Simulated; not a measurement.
# FeB (Cmcm): single point with PBE

Aim: the single point of FeB with PBE.

All numbers are computed with an electronic-structure code; they aren't measurements. Logs are shortened: lines on timing, memory, paths and dates and some standing lists are left out, and cuts for length are marked.

### 1 The structure

It takes space group Cmcm (No. 63, orthorhombic). Conventional cell: a = 2.905 Å, b = 7.584 Å, c = 2.921 Å, α = 90.00°, β = 90.00°, γ = 90.00°. Fe (site symmetry m2m) is surrounded by 7 B at 2.15 to 2.18 Å. B (site symmetry m2m) is surrounded by 2 B at 1.78 Å.

The cell comes from a database or a generator and needn't be the stable form of this composition.

### 2 Single point, PBE, collinear spin, ferromagnetic start

Contents of input.yaml:

```yaml
crystal:
  lattice:
    - [1.45245122, -3.79189529, 0.0]
    - [1.45245122, 3.79189529, 0.0]
    - [0.0, 0.0, 2.92077102]
  atoms:
    - { symbol: Fe, position: [0.14576986, 0.85423014, 0.25], spin: 4.5 }
    - { symbol: Fe, position: [0.85423014, 0.14576986, 0.75], spin: 4.5 }
    - { symbol: B, position: [0.43339026, 0.56660974, 0.25] }
    - { symbol: B, position: [0.56660974, 0.43339026, 0.75] }
hamiltonian:
  xc: pbe
  pseudopotentials: { kind: paw }
magnetization:
  spin_polarized: true
kpoints:
  mp_grid: { grid: [10, 10, 9] }
scf:
  occupations: { method: fermi_dirac, width: 0.05 }
output:
  forces: true
  stress: true
  eigenvalues: true
  write_density: true
  write_potential: true
  elf: true
  volumetric_format: npy
```

Potentials or basis: built-in PAW.

Launch:

```console
$ dft run input.yaml --threads 2 --pin off --max-ram 5120MiB --backend cpu --events-out ev --progress --plain --runs-dir out
```

The log of the run:

```text
Warning: where an SCF of this run starts from atoms to list the orders of its open shells, Fe (sites 0, 1, from 0) starts with 4.00 μB on its 3d shell, in the place of the 4.50 μB that the deck gives it: its open shells can hold no more by Hund's first rule. To start from spheres of the given moment, type scf.initial_density.shell_occupations: []
Warning: RAYON_NUM_THREADS=2 ignored (pool sized by the plan → 2); use --threads N
Engine: dft, x86_64-unknown-linux-gnu
Pseudopotentials: kind: paw
Pseudopotential: Fe, paw, valence charge 16, recommended cutoff 420 eV (normal), Fe.paw
Pseudopotential: B, paw, valence charge 3, recommended cutoff 420 eV (normal), B.paw
Functional definition: PBE
  parameter kappa = 0.804
  parameter beta = 0.06672455060314922
  exchange = pbe_x(kappa = kappa, mu = beta*pi^2/3)
  correlation = pbe_c(beta = beta)
Crystal: 4 atoms, lattice volume = 32.173 Å³
Basis set: ecut = 420 eV, 621 PW (Γ), exchange–correlation on 60×60×40 points (8 copies of the dense FFT grid, shifted against one another)
Bands: 29, of which v1, the nominal top of the filled ones, is band 19 counted from 1 (18 counted from 0)
Symmetry: 8 space group operations
Space group: Cmcm (ITA 63), of the structure as read, at distance tolerance 3.2e-5 Å
Magnetic group: BNS 63.457 (UNI 555), of the structure as read, at distance tolerance 3.2e-5 Å
k-points: 155 of 900
Non-local potential: Fe, projectors of the file, l = 0: 3, l = 1: 2, l = 2: 3, l = 3: 1
Non-local potential: B, projectors of the file, l = 0: 2, l = 1: 2, l = 2: 1
PAW form: soft (Blöchl's): semilocal exchange-correlation on the pseudo side does not see the compensation charge
PAW one-centre angular grid: Fe, 590 points (default); XC on 64 Gauss nodes
PAW one-centre angular grid: B, 110 points (default); XC on 64 Gauss nodes
Initial density: superposition of atomic densities (chi_scale 0.1, normalization cell)
Starting moments: Σ|m| = 9 μB on 2 of 4 sites
Initial wavefunctions: pseudopotential atomic-orbital guess
Functional: x = pbe(κ = 0.804, μ = 0.2195149727645171), c = pbe(β = 0.06672455060314922)
SCF iter   1: F=—  HF=-9277.725406 eV  |F-HF|=—  |Δ(HF+E_count)|=         —  Δρ=2.62e-1 (↑2.62e-1 ↓9.62e-2)  dr2=1.23e1  dr2_m=8.63e0  M=3.764 μB ∫|m|=4.100 μB  β_m=0.30  ethr=3.10e-3  ⟨swp⟩=5.6  Hψ=33858  notcnv=0
Mixer restart at iter 1: flushing history
preconditioner: auto → Kerker (q_TF=auto, 2.805 Å⁻¹)  [metal: Δε(μ)=0.007 eV  Ē_g=10.756 eV  σ=0.050 eV  W_gap=0.04  n_scr=12 (ndim 8)  ℏωp=30.7 eV  f_vac=0.000  D(μ)=1.72/eV (n_scr^D=12)]
spin=Collinear: Kerker preconditioning applied to the charge; magnetization (m = ρ↑ − ρ↓) channel mixes plain (no charge-response kernel on spin).
SCF iter   2: F=—  HF=-9273.392220 eV  |F-HF|=—  |Δ(HF+E_count)|=    4.33e0  Δρ=1.33e-1 (↑1.33e-1 ↓9.13e-2)  dr2=1.79e0  dr2_m=3.56e0  M=3.848 μB ∫|m|=4.226 μB  β_m=0.46  ethr=3.10e-3  ⟨swp⟩=3.8  Hψ=20839  notcnv=0  defer=748
SCF iter   3: F=—  HF=-9273.629764 eV  |F-HF|=—  |Δ(HF+E_count)|=   2.38e-1  Δρ=5.84e-2 (↑5.46e-2 ↓5.84e-2)  dr2=5.64e-2  dr2_m=9.32e-1  M=3.502 μB ∫|m|=3.884 μB  β_m=0.66  ethr=3.10e-3  ⟨swp⟩=2.8  Hψ=15668  notcnv=0  defer=755
SCF iter   4: F=—  HF=-9274.389110 eV  |F-HF|=—  |Δ(HF+E_count)|=   7.59e-1  Δρ=2.62e-2 (↑7.45e-3 ↓2.62e-2)  dr2=3.38e-1  dr2_m=4.15e-2  M=3.034 μB ∫|m|=3.401 μB  β_m=0.83  ethr=1.48e-4  ⟨swp⟩=3.0  Hψ=18926  notcnv=0  defer=765
SCF iter   5: F=—  HF=-9274.281989 eV  |F-HF|=—  |Δ(HF+E_count)|=   1.07e-1  Δρ=2.32e-2 (↑7.79e-3 ↓2.32e-2)  dr2=2.01e-1  dr2_m=2.30e-2  M=2.936 μB ∫|m|=3.241 μB  β_m=0.88  ethr=1.48e-4  ⟨swp⟩=3.1  Hψ=20266  notcnv=0  defer=793
SCF iter   6: F=—  HF=-9274.305870 eV  |F-HF|=—  |Δ(HF+E_count)|=   2.39e-2  Δρ=8.56e-3 (↑4.13e-3 ↓8.56e-3)  dr2=3.48e-2  dr2_m=1.87e-3  M=2.989 μB ∫|m|=3.307 μB  β_m=0.94  ethr=1.48e-4  ⟨swp⟩=2.5  Hψ=14921  notcnv=0  defer=774
SCF iter   7: F=—  HF=-9274.314228 eV  |F-HF|=—  |Δ(HF+E_count)|=   8.36e-3  Δρ=1.66e-3 (↑1.58e-3 ↓1.66e-3)  dr2=2.42e-3  dr2_m=3.93e-6  M=3.018 μB ∫|m|=3.343 μB  β_m=0.95  ethr=9.15e-5  ⟨swp⟩=2.2  Hψ=13316  notcnv=0  defer=772
SCF iter   8: F=—  HF=-9274.314671 eV  |F-HF|=—  |Δ(HF+E_count)|=   4.43e-4  Δρ=3.33e-4 (↑3.33e-4 ↓2.09e-4)  dr2=7.53e-5  dr2_m=1.30e-6  M=3.025 μB ∫|m|=3.352 μB  β_m=0.98  ethr=6.38e-6  ⟨swp⟩=2.4  Hψ=13869  notcnv=0  defer=772
SCF iter   9: F=—  HF=-9274.314680 eV  |F-HF|=—  |Δ(HF+E_count)|=   8.82e-6  Δρ=5.60e-5 (↑5.60e-5 ↓4.71e-5)  dr2=7.27e-8  dr2_m=7.60e-7  M=3.026 μB ∫|m|=3.352 μB  β_m=0.99  ethr=1.98e-7  ⟨swp⟩=2.4  Hψ=13016  notcnv=0  defer=772
SCF iter  10: F=—  HF=-9274.314680 eV  |F-HF|=—  |Δ(HF+E_count)|=   3.03e-8  Δρ=3.26e-6 (↑2.97e-6 ↓3.26e-6)  dr2=6.87e-9  dr2_m=2.27e-10  M=3.026 μB ∫|m|=3.352 μB  β_m=0.94  ethr=1.91e-10  ⟨swp⟩=2.1  Hψ=14704  notcnv=0  defer=772
SCF iter  11: F=-9274.314680 eV  HF=-9274.314680 eV  |F-HF|=7.13e-9  |Δ(HF+E_count)|=   3.62e-9  Δρ=3.15e-6 (↑2.82e-6 ↓3.15e-6)  dr2=8.11e-9  dr2_m=7.05e-11  M=3.026 μB ∫|m|=3.352 μB  ethr=1.81e-11  ⟨swp⟩=10.3  Hψ=54607  notcnv=0
SCF 1 converged in 11 iterations: F = -9274.314680 eV  dr2 = 8.11e-9
SCF converged after 11 iterations
Magnetization: 3.0259 μB (20.5129 up, 17.4871 down)
Absolute magnetization: 3.3522 μB (∫|ρ↑−ρ↓|, with the PAW one-centre terms)
Spin contamination: 0.0468 ħ² per cell (⟨S²⟩ above its minimum at these occupations)
Per-site moments (μB) at R_I (Å): [(1.5261636795095286, 0.8849774867854109), (1.5261636795095284, 0.8849774867854109), (-0.03687862113319112, 0.7325156115775356), (-0.0368786211331913, 0.7325156115775356)]
Free energy (F): -9274.314680 eV
Harris-Foulkes:  -9274.314680 eV  (|F-HF|=7.13e-9)
Internal energy: -9274.291457 eV  (E = F + TS)
E sigma→0 (E₀):  -9274.303069 eV
Entropy (-TS):   -0.023223 eV (-5.806 meV/atom)
Fermi energy:    18.413378 eV
--- Per-component energies (eV) ---
  E_band       = -384.262862
  E_kinetic    = 807.452816
  E_local      = -4535.804590  (includes V_loc(G=0)·N_el)
  E_nonlocal   = 453.267328
  E_hartree    = 1936.207362
  E_xc         = -304.024755
  E_vxc        = -385.359663  (∫ρ·V_xc dr)
  E_paw        = -2885.864807  (= ΣΔE_a)
  E_vpaw       = -596.227389  (= ΣTr[D̂ρ^β])
  E_aug_tail   = 0.001501  (compensation charges beyond the density's cutoff)
  E_ewald      = -4745.526314
  E_smearing   = -0.023223  (= −TS)
  E_closure    = 0.000000  (closes the sum)
  Σ components = -9274.314680   (vs F -9274.314680, Δ=0.00e0)
--- Forces (eV/Å), atoms counted from 1 ---
  atom   1  Fe     0.00000000     0.33118589     0.00000000
  atom   2  Fe     0.00000000    -0.33118589     0.00000000
  atom   3  B      0.00000000     0.20177269     0.00000000
  atom   4  B      0.00000000    -0.20177269     0.00000000
  max |Σ_I F_I| component: 5.55e-17 eV/Å
--- Stress (GPa, compression-positive) ---
       -1.010562       0.000000       0.000000
        0.000000      -1.355303       0.000000
        0.000000       0.000000       2.533819
  P = ⅓ Tr σ = 0.0560 GPa (0.560 kbar)
--- Band table (eV; the first three rows and the last of 310) ---
  k-point 0 ↑: bands = ["-69.8481", "-69.7994", "-35.9639", "-35.9486", "-35.9152", "-35.8990", "-35.8328", "-35.7184", "4.4756", "10.9493", "13.6701", "13.9153", "14.3577", "14.4034", "15.1567", "16.1003", "16.4015", "16.9646", "17.0473", "17.1614", "17.4688", "20.5840", "21.8066", "23.9508", "26.2260", "27.0865", "27.8233", "30.9409", "31.3856"]
  k-point 1 ↑: bands = ["-69.8462", "-69.8005", "-35.9613", "-35.9513", "-35.9100", "-35.9004", "-35.8410", "-35.7234", "4.6609", "11.0829", "13.1157", "14.0155", "14.2570", "14.5441", "15.0317", "15.8447", "16.5557", "16.9441", "17.0346", "17.1134", "17.6205", "20.5752", "21.9132", "24.3109", "26.4467", "26.8506", "28.0453", "30.3361", "31.6064"]
  k-point 2 ↑: bands = ["-69.8409", "-69.8036", "-35.9570", "-35.9543", "-35.9046", "-35.8992", "-35.8585", "-35.7383", "5.2069", "11.3031", "12.0464", "14.0692", "14.2664", "14.6793", "14.7151", "15.2928", "16.8699", "16.8851", "17.0529", "17.1610", "17.9428", "20.4134", "22.2573", "25.1028", "25.5114", "27.6683", "28.3147", "28.7964", "31.6737"]
  k-point 154 ↓: bands = ["-67.9853", "-67.9815", "-34.2013", "-34.1981", "-34.1409", "-34.1227", "-33.9789", "-33.9735", "7.9635", "9.1972", "11.9772", "13.2134", "15.7053", "15.8303", "16.3066", "16.7886", "17.1661", "17.6397", "18.3799", "18.5879", "19.4873", "19.5737", "23.8887", "24.8529", "28.5843", "28.9648", "29.9480", "30.4201", "33.3132"]
```

Wall time 19 s (2 threads of Intel Xeon at 2.70GHz, shared host); peak memory 0.55 GiB.

Results:

| Quantity | Value |
| --- | --- |
| Free energy | -9274.3147 eV |
| Pressure | 0.1 GPa |
| Largest force | 0.331 eV/Å |
| Band gap on the k mesh | none (metal or under the smearing width) |
| Net moment | 3.03 μB per cell |
| Absolute moment | 3.35 μB per cell |
| Site moments | Fe +1.53; B -0.04 μB |

Forces on the atoms (eV/Å):
```
Fe   0.000  0.331  0.000
Fe   0.000 -0.331  0.000
B    0.000  0.202  0.000
B    0.000 -0.202  0.000
```

Stress tensor (GPa, compression positive):
```
-1.01  0.00  0.00
 0.00 -1.36  0.00
 0.00  0.00  2.53
```

Levels at points of the mesh, in eV from the Fermi level:
Spin up:
| k point | band 19 | band 20 | band 21 | band 22 | band 23 | band 24 |
| --- | --- | --- | --- | --- | --- | --- |
| (0.00, 0.00, 0.00) | -1.37 | -1.25 | -0.94 | 2.17 | 3.39 | 5.54 |
| (0.00, -0.50, 0.00) | -1.37 | -1.27 | -1.14 | 2.19 | 2.46 | 5.64 |
| (-0.50, -0.50, 0.00) | -1.15 | -1.08 | 0.38 | 1.08 | 5.08 | 6.10 |
Spin down:
| k point | band 15 | band 16 | band 17 | band 18 | band 19 | band 20 | band 21 | band 22 |
| --- | --- | --- | --- | --- | --- | --- | --- | --- |
| (0.00, 0.00, 0.00) | -1.59 | -1.18 | -0.83 | -0.60 | -0.23 | 0.40 | 0.69 | 3.43 |
| (0.00, -0.50, 0.00) | -2.26 | -1.70 | -0.50 | -0.46 | 0.47 | 0.61 | 0.82 | 3.05 |
| (-0.50, -0.50, 0.00) | -1.91 | -1.14 | -0.52 | 0.11 | 0.18 | 0.21 | 0.75 | 2.14 |
